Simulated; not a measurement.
Runs of the program on MnAu2. Symmetry: I4/mmm, No. 139, tetragonal system. Conventional cell: a = 3.363 Å, b = 3.363 Å, c = 8.592 Å, α = 90.00°, β = 90.00°, γ = 90.00°. Au (site symmetry 4mm) has 5 Au at 2.58 to 2.93 Å and 4 Mn at 2.70 Å as nearest neighbours. Mn (site symmetry 4/mmm) is surrounded by 10 Au at 2.70 to 3.01 Å.

```csv
spin,fixed moment (μB),k mesh,gap on the mesh (eV),pressure (GPa),moment (μB),largest force (eV/Å)
"collinear, ferromagnetic start",-,11 × 11 × 11,none,1.2,4.00,1.98
"collinear, ferromagnetic start",5.0,9 × 9 × 9,-,7.1,5.00,1.94
"collinear, ferromagnetic start",3.0,9 × 9 × 9,-,-2.9,3.00,(b)
"collinear, ferromagnetic start",1.0,9 × 9 × 9,-,-6.8,1.00,1.79
"collinear, ferromagnetic start",4.0,9 × 9 × 9,-,1.2,4.00,(c)
"collinear, ferromagnetic start",8.0,9 × 9 × 9,-,33.6,8.00,2.06
"collinear, ferromagnetic start",6.0,9 × 9 × 9,-,(a),6.00,1.99
"collinear, random start",-,11 × 11 × 11,none,1.2,4.00,1.98
off,-,11 × 11 × 11,none,-10.0,-,1.69
"collinear, ferromagnetic start",2.0,9 × 9 × 9,-,-6.2,2.00,1.81
"collinear, program default start",0.0,9 × 9 × 9,-,-10.0,0.00,1.69
```

Alike in all rows: task single point; level PBEsol; potentials or basis built-in PAW; cell as given; cutoff (eV) 420; smearing fermi-dirac 0.05 eV.

**Question.** Fill in the values left out.

**Answer.** (a) 14.7; (b) 2.08; (c) 2.00.

Caveats: the PAW data sets come from PBE, with cores solved anew for the run's functional, which leaves a small shift of forces and pressure; forces of over 1 eV/Å show positions far from the minimum, so gaps and moduli don't describe the material at rest; the total moment is fixed, so each spin has its own Fermi level (some runs); the thresholds are loose for stress (some runs); the pressure on the cell as given is tens of GPa (some runs).

A k mesh can miss the band edges, and the runs leave out spin-orbit coupling on Au.

A gap of «none» marks a metal or a gap under the smearing width.

Timing: 11 timed runs behind this (PBEsol single point; inputs of 3 atoms) took 4.8 to 19 s of wall time each (median 10 s), on 2 threads of Arm Neoverse V1. Launch command: `dft run input.yaml --threads 2 --pin off --max-ram 5632MiB --backend cpu --events-out ev --progress --plain --runs-dir out`. The hosts were shared, and the program was a development build.
